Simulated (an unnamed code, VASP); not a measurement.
# CuSi53C54 (Cu_Si) in two plane-wave programs

Aim: how closely do two programs agree when they are given the same cell, functional and k mesh? The cell is taken from a series of runs on this material, whose earlier steps may have relaxed, scaled, displaced or heated it; both programs get it as it stands.

Calculated with the unnamed code; plane waves, with VASP 6.6.1 beside it; r2SCAN.

### 1. Starting point

The cell holds 108 atoms: 53 Si, 54 C and 1 Cu. Cell: a = 9.236 Å, b = 9.236 Å, c = 15.108 Å, α = 90.0°, β = 90.0°, γ = 120.0°. It derives from SiC (SiC (P6_3mc)). Nearest the centre at fractional (0.667, 0.667, 0.500): Cu108 at 0.06 Å, C103 at 1.99 Å, C88 at 1.99 Å, C82 at 2.00 Å, C106 at 2.01 Å, Si47 at 3.05 Å, Si17 at 3.05 Å, Si27 at 3.06 Å.

### 2. The unnamed code: single point, r2SCAN

The unnamed code runs on its PAW soft_1 files.

With cell and atoms fixed, the geometry can't cause a difference; cores, projectors, grids and the points listed under the comparison can.

File input.yaml:

```yaml
crystal:
  checkpoint: "../qm1_M2.relax.run"
  host: checkpoint
basis:
  ecutwfc: 500
  xc_grid: 2
hamiltonian:
  xc: r2scan
  pseudopotentials: { kind: paw, paw: { folder: soft_1 } }
kpoints:
  mp_grid: { grid: [2, 2, 2], shift: [0.5, 0.5, 0.5] }
scf:
  occupations: { method: fermi_dirac, width: 0.01 }
  max_iter: 60
output:
  forces: true
  eigenvalues: true
  charged_corrections: { defect_position: [0.666667, 0.666667, 0.499722] }
checkpoint:
  read: "../qm1_M2.relax.run"
  write: "../qm1_M2.point_neutral.run"
  compress: false
  write_wavefunctions: false
  write_every: 100000
magnetization:
  spin_polarized: true
  initial_magnetization: 1
  spin_locking: { lock_magnetization: hard }
```

Run with:

```sh
> dft run input.yaml --threads 4 --pin off --max-ram 15073MiB --backend cpu --events-out ev --progress --plain --runs-dir out
```

Numbers of over 12 decimals in the logs are rounded to 6 here.

The log of the run:

```text
Warning: This run holds its total moment fixed (magnetization.spin_locking.lock_magnetization: hard) and mixes its density by anderson or broyden (scf.mixing.algorithm, typed or taken by auto). Slabs with a fixed moment have converged under broyden above another state at the same moment, at the default mixing steps and at smaller ones, and under scf.lower_state_search: standard, light or off a state that such a mixer [...]
checkpoint.read: neither the saved density nor the saved orbitals are used: the state is of another total charge, and does not settle where this run's electrons and spins go. The run starts from its atoms. Which states do: the manual's quickstart, A charge series.
crystal.checkpoint: the structure is that of <dir>, a `relax` run, at its step 6: its result, under r2scan at a charge of -1 e; 108 atoms read, 3 with a starting moment; this deck's charge is 0 e; this run starts in the magnetic order that was found there; no density is read with it (checkpoint.read); crystal.structure_sha256 for this input is
Engine: dft, aarch64-unknown-linux-gnu
Pseudopotentials: kind: paw
Pseudopotential: Si, paw, valence charge 4, recommended cutoff 500 eV (meta_gga), soft_1/Si.paw
Pseudopotential: C, paw, valence charge 4, recommended cutoff 500 eV (meta_gga), soft_1/C.paw
Pseudopotential: Cu, paw, valence charge 19, recommended cutoff 500 eV (meta_gga), soft_1/Cu.paw
Functional definition: r2SCAN
  parameter k0 = 0.174
  parameter k1 = 0.065
  parameter a1 = 4.9479
  exchange = r2scan_x(k0 = k0, k1 = k1, a1 = a1)
  correlation = r2scan_c
Crystal: 108 atoms, lattice volume = 1116.095 Å³
Basis set: ecut = 500 eV, 28399 PW (Γ), exchange–correlation on 144×144×240 points (8 copies of the dense FFT grid, shifted against one another)
Bands: 332, of which v1, the nominal top of the filled ones, is band 224 counted from 1 (223 counted from 0)
Symmetry: 1 space group operations
Space group: P1 (ITA 1), of the structure as read, at distance tolerance 1.0e-4 Å
Magnetic group: BNS 1.1 (UNI 1), of the structure as read, at distance tolerance 1.0e-4 Å
k-points: 4 of 8 (time reversal used)
Non-local potential: Si, projectors of the file, l = 0: 2, l = 1: 2, l = 2: 1
Non-local potential: C, projectors of the file, l = 0: 2, l = 1: 2, l = 2: 1
Non-local potential: Cu, projectors of the file, l = 0: 3, l = 1: 2, l = 2: 3, l = 3: 1
PAW form: soft (Blöchl's): semilocal exchange-correlation on the pseudo side does not see the compensation charge
PAW frozen core: Si, regenerated for the run's functional (the file was generated under x = pbe(κ = 0.804, μ = 0.219515), c = pbe(β = 0.066725))
PAW frozen core: C, regenerated for the run's functional (the file was generated under x = pbe(κ = 0.804, μ = 0.219515), c = pbe(β = 0.066725))
PAW frozen core: Cu, regenerated for the run's functional (the file was generated under x = pbe(κ = 0.804, μ = 0.219515), c = pbe(β = 0.066725))
PAW one-centre angular grid: Si, 302 points (default); XC on 160 Gauss nodes
PAW one-centre angular grid: C, 302 points (default); XC on 219 of its mesh's 2255 points in the sphere
PAW one-centre angular grid: Cu, 590 points (default); XC on 160 Gauss nodes
Initial density: superposition of atomic densities (chi_scale 0.1, normalization cell)
Starting moments: Σ|m| = 1 μB on 3 of 108 sites
Initial wavefunctions: pseudopotential atomic-orbital guess
Functional: x = r2scan, c = r2scan; τ floored in thin density (d = 2e-4 eV/Å³)
SCF iter   1: F=—  HF=-54200.098087 eV  |F-HF|=—  |Δ(HF+E_count)|=         —  Δρ=9.83e-2 (↑8.95e-2 ↓9.83e-2)  dr2=4.32e2  dr2_τ=7.86e0  dr2_m=5.02e-1  M=1.000 μB ∫|m|=1.345 μB  β_m=1.20  ethr=3.10e-3  ⟨swp⟩=6.0  Hψ=12172  notcnv=0  defer=557
preconditioner: auto → Kerker (q_TF=auto, 2.342 Å⁻¹)  [metal: Δε(μ)=0.020 eV  Ē_g=13.467 eV  σ=0.010 eV  W_gap=0.44  n_scr=244 (ndim 8)  ℏωp=23.3 eV  f_vac=0.000  D(μ)=22.27/eV (n_scr^D=134)]
spin=Collinear: Kerker preconditioning applied to the charge; magnetization (m = ρ↑ − ρ↓) channel mixes plain (no charge-response kernel on spin).
SCF iter   2: F=—  HF=-54148.128492 eV  |F-HF|=—  |Δ(HF+E_count)|=    5.20e1  Δρ=6.44e-2 (↑4.91e-2 ↓6.44e-2)  dr2=1.36e2  dr2_τ=4.27e-1  dr2_m=2.37e0  M=1.000 μB ∫|m|=1.022 μB  β_m=1.20  ethr=3.10e-3  ⟨swp⟩=4.0  Hψ=8085  notcnv=0  defer=812  κ⁻¹=1.0e0(r=1)
[...]
k-point 2 ↑: bands = [... 220 lower, 9.0763, 9.3360, 9.4662, 9.5387, 10.0894, 12.1693, 12.2676, 12.7837, ... 104 higher]
  k-point 3 ↓: bands = [... 220 lower, 9.1126, 9.3407, 9.6934, 10.0609, 10.1963, 12.1391, 12.3202, 12.8141, ... 104 higher]
```

Wall time 13 min (4 threads of Arm Neoverse V2, shared host); peak memory 9.2 GiB.

### 3. VASP: single point, r2SCAN

The same cell, functional, mesh and smearing now go to VASP, with its own data sets.

Lines of VASP's logs that name or quote its potential files are left out.

File INCAR:

```
SYSTEM = CuSi53C54
PREC = Accurate
ENCUT = 580
EDIFF = 1E-06
NELM = 200
ISMEAR = -1
SIGMA = 0.01
LREAL = Auto
ALGO = Normal
METAGGA = R2SCAN
LASPH = .TRUE.
NBANDS = 295
ISPIN = 2
MAGMOM = 0 -0 0 0 -0 -0 0 0 0 -0 -0 0 0 -0 -0 0 0 -0 -0 -0 0 0 -0 0 -0 0 0 -0 0 -0 0 -0 0 0 0 -0 0 0 -0 0 -0.01 -0 -0 0 0 -0 0 -0 -0 0 0 -0 0 0 0 0 -0 -0.01 0 -0 0 -0 0 -0 -0 -0 0 0.02 0 0.05 0 0.01 0 -0.02 -0 -0.02 0 0 -0 -0 0.02 -0.15 0 -0 0 0.02 0.02 0.15 0 0 0 0 0 0 0 0 -0 -0 0 -0 0 0 0.18 0 0.02 0.14 0 0.19
LMAXMIX = 4
LORBIT = 11
LWAVE = .FALSE.
LCHARG = .FALSE.
ISIF = 2
ISYM = 0
NUPDOWN = 1
GGA_COMPAT = .FALSE.
LMIXTAU = .TRUE.
```

File POSCAR:

```
CuSi53C54
1.0
    9.2359949282      0.0000000000      0.0000000000
   -4.6179974641      7.9986062370      0.0000000000
    0.0000000000      0.0000000000     15.1078644027
Si C Cu
53 54 1
Direct
    0.1117535250      0.2223262638      0.8325993777
    0.2216038896      0.1119742363      0.3332655197
[... 2 atom lines left out ...]
    0.0006416816      0.0006862098      0.5003882527
[... 2 atom lines left out ...]
    0.2219748365      0.4452715602      0.3334913604
    0.2224079137      0.4451687595      0.6659532166
[... 1 atom line left out ...]
    0.9992063309      0.3349843881      0.5000157593
[... 5 atom lines left out ...]
    0.9990924245      0.6700615709      0.5001943506
[... 8 atom lines left out ...]
    0.5543854017      0.4450982465      0.3336260076
    0.5547363912      0.4446212621      0.6648984220
[... 1 atom line left out ...]
    0.3332938610      0.3333875639      0.5001585435
[... 2 atom lines left out ...]
    0.5552541748      0.7782805353      0.3338269388
    0.5561910263      0.7782577187      0.6661130577
[... 1 atom line left out ...]
    0.3340978994      0.6670720598      0.4999898954
[... 2 atom lines left out ...]
    0.8885484414      0.1117985912      0.3335312622
    0.8890097650      0.1117943496      0.6659883115
[... 1 atom line left out ...]
    0.6671030436      0.0001211840      0.4999970189
[... 2 atom lines left out ...]
    0.8881185302      0.4457395990      0.3335577201
    0.8884894161      0.4456462382      0.6658772634
[... 1 atom line left out ...]
    0.6642450880      0.3349769268      0.4999660442
[... 2 atom lines left out ...]
    0.8883001018      0.7790746917      0.3339300393
    0.8901782559      0.7798768053      0.6650248204
[... 3 atom lines left out ...]
    0.9999571570      0.0017589333      0.3744625544
[... 2 atom lines left out ...]
    0.2218924663      0.1124520202      0.5413207136
[... 5 atom lines left out ...]
    0.2213378871      0.4447411439      0.5414821799
[... 2 atom lines left out ...]
    0.9997017440      0.6682090311      0.3745305055
    0.1125997269      0.8898655745      0.7091488757
[... 1 atom line left out ...]
    0.2226528688      0.7782648676      0.5415511395
[... 3 atom lines left out ...]
    0.4444367669      0.2218588608      0.7089152096
[... 1 atom line left out ...]
    0.5559227234      0.1116182949      0.5415025240
[... 2 atom lines left out ...]
    0.3318572629      0.3336681895      0.3743334619
    0.4444768684      0.5557902892      0.7082116632
    0.5547328109      0.4441532128      0.2076186195
    0.5446753155      0.4304759597      0.5428524519
[... 2 atom lines left out ...]
    0.3325087886      0.6676461702      0.3745188972
    0.4447574324      0.8895285392      0.7088923244
    0.5550205293      0.7787278051      0.2078365853
    0.5498875994      0.7843848083      0.5437373220
[... 2 atom lines left out ...]
    0.6661775783      0.0011897459      0.3745096026
[... 2 atom lines left out ...]
    0.8894414384      0.1129294646      0.5415227308
[... 2 atom lines left out ...]
    0.6656226741      0.3340609174      0.3743782233
    0.7777898893      0.5565597813      0.7076451598
[... 1 atom line left out ...]
    0.8880953457      0.4460725527      0.5413464512
[... 2 atom lines left out ...]
    0.6656938008      0.6670013570      0.3680449291
    0.7785724904      0.8898199215      0.7082904117
    0.8893740838      0.7788837076      0.2077635097
    0.9040824017      0.7898292736      0.5433869118
[... 1 atom line left out ...]
    0.6705761299      0.6644661509      0.5023239136
```

File KPOINTS:

```
Points of the shifted mesh
8
Reciprocal
 0.2500000000  0.2500000000  0.2500000000 1
 0.2500000000  0.2500000000  0.7500000000 1
 0.2500000000  0.7500000000  0.2500000000 1
 0.2500000000  0.7500000000  0.7500000000 1
 0.7500000000  0.2500000000  0.2500000000 1
 0.7500000000  0.2500000000  0.7500000000 1
 0.7500000000  0.7500000000  0.2500000000 1
 0.7500000000  0.7500000000  0.7500000000 1
```

PAW data sets: Si, C and Cu (PBE family, release 64).

Run with:

```sh
> export OMP_NUM_THREADS=3
> mpirun -np 1 vasp_std
```

The log of the run:

```text
[banner, memory and clock lines left out]
running    1 mpi-ranks, on    1 nodes
[...]
Offloading initialized ...    1 GPUs detected
[...]
|                                                                             |
|               ----> ADVICE to this user running VASP <----                  |
|                                                                             |
|     You enforced a specific xc type in the INCAR file but a different       |
|     [... a line on the potential file left out ...]
|     I HOPE YOU KNOW WHAT YOU ARE DOING!                                     |
|                                                                             |

 LDA part: xc-table for (None), standard interpolation
 POSCAR, INCAR and KPOINTS ok, starting setup
[...]
entering main loop
       N       E                     dE             d eps       ncg     rms          rms(c)
DAV:   1     0.181677708153E+04    0.18168E+04   -0.21409E+05  9440   0.154E+03
DAV:   2    -0.926331755943E+03   -0.27431E+04   -0.25459E+04 11000   0.300E+02
DAV:   3    -0.119530295696E+04   -0.26897E+03   -0.25988E+03 11561   0.938E+01
DAV:   4    -0.121104162669E+04   -0.15739E+02   -0.15635E+02 14232   0.269E+01
[...]
DAV:  25    -0.104028806838E+04   -0.10141E-05   -0.17767E-05 14560   0.287E-02    0.287E-02
DAV:  26    -0.104028806989E+04   -0.15025E-05   -0.14134E-05 13880   0.177E-02    0.176E-02
DAV:  27    -0.104028806924E+04    0.65159E-06   -0.42449E-06  9408   0.497E-03
   1 F= -.10402881E+04 E0= -.10402871E+04  d E =-.199811E-02  mag=     0.9998
```

From OUTCAR (step 3):

```text
  FREE ENERGIE OF THE ION-ELECTRON SYSTEM (eV)
  ---------------------------------------------------
  free  energy   TOTEN  =     -1040.2880692355 eV

  energy  without entropy=    -1040.2860711283  energy(sigma->0) =    -1040.28707018

 magnetization (x)
# of ion       s       p       d       tot
------------------------------------------
    1       -0.000   0.000   0.000   0.000
    2       -0.000  -0.000   0.000  -0.000
    3       -0.000  -0.000   0.000  -0.000
    4       -0.000   0.000   0.000  -0.000
    5       -0.000  -0.001   0.000  -0.001
    6       -0.000  -0.000   0.000  -0.000
    7        0.000   0.000   0.000   0.000
    8        0.000  -0.000   0.000  -0.000
    9        0.000   0.000   0.000   0.000
   10       -0.000   0.000   0.000  -0.000
   11        0.000  -0.000   0.000  -0.000
   12        0.000   0.000   0.000   0.000
   13        0.000   0.001   0.000   0.001
[...]
--------------------------------------------------
tot          0.027   0.441   0.167   0.635
```

SCAN-type functionals tend to overstate the moments of itinerant magnets.

### 4. Comparison

Known differences besides the potentials themselves: VASP starts from the moments at which the unnamed code ended; VASP keeps PBE cores, the unnamed code makes them for the functional; the data sets hold 447 valence electrons in the unnamed code (on its PAW soft_1 files) and 439 in VASP; the cutoff is 500 eV in the unnamed code and 580 eV in VASP (PREC = Accurate, projectors in real space); site moments are counted in spheres of each program's own size. Total energies have different zeros and are not compared.

Compared:

```
                             quantity  unnamed  VASP  difference
total moment, fixed by the input (μB)    1.00  1.00        0.00
                 moment on Cu108 (μB)    0.19  0.22       -0.04
                  moment on C103 (μB)    0.18  0.21       -0.02
                   moment on C88 (μB)    0.15  0.03       +0.12
                   moment on C82 (μB)   -0.15  0.03       -0.18
                  moment on C106 (μB)    0.14  0.03       +0.11
```

Forces on 8 of the 108 atoms, those with the largest forces and the largest differences (eV/Å; atoms numbered as in POSCAR):

```
atom        unnamed x, y, z           VASP x, y, z
 Si5  -0.494, 0.748, -0.668  -0.697, 0.714, -0.797
Si17  0.474, -0.507, -0.443  0.398, -0.472, -0.419
Si27    0.033, 0.142, 0.782    0.022, 0.099, 0.671
Si29  -0.924, 0.051, -0.673  -0.922, 0.287, -0.767
Si47  0.683, -0.111, -0.433  0.577, -0.089, -0.401
Si51  -0.137, -0.104, 0.823  -0.117, -0.110, 0.747
 C82    0.513, 0.058, 0.387    0.654, 0.088, 0.462
C106   0.026, -0.503, 0.224   0.249, -0.639, 0.378
```

The forces differ by 39 meV/Å r.m.s., which is 20.5 % of the r.m.s. force of 0.192 eV/Å (both taken over all components). The two runs ended with unlike total or site moments, perhaps in different magnetic states; the other differences may follow from that, so they don't measure the programs' precision.

### 5. Outcome

| Item | Value |
| --- | --- |
| difference in moment on C82 (single point, r2SCAN) | -0.18 μB |
| r.m.s. force difference (single point, r2SCAN) | 39 meV/Å |

What this shows: The r.m.s. force difference is 39 meV/Å (single point, r2SCAN), beyond the 12 meV/Å picked in this series as the mark of a large difference. The data sets hold unlike numbers of valence electrons (447 in the unnamed code and 439 in VASP), so part of the differences may come from the potentials. The runs of the single point, r2SCAN pair ended with unlike moments, so it says little about numerical agreement. By the marks of this series, far apart in the single point, r2SCAN pair: the r.m.s. force difference, 39 meV/Å. What causes the difference of the single point, r2SCAN pair stays open here. How closely two codes agree says nothing of how well the functional describes the real material.

[Lines on the potential files, build, host, timing and source positions are cut from VASP's logs without a mark.]

[Logs are printed without paths, hosts, clocks, repeated set-up lines and the standing remarks that a program may print on its own settings, such as how far it seeks lower states.]

[Hosts, paths, dates, database ids (printed as entryN), source tags and the programs' standing remarks are cut or masked in the printed files.]

[VASP runs that did not converge can be left out without a line of their own.]
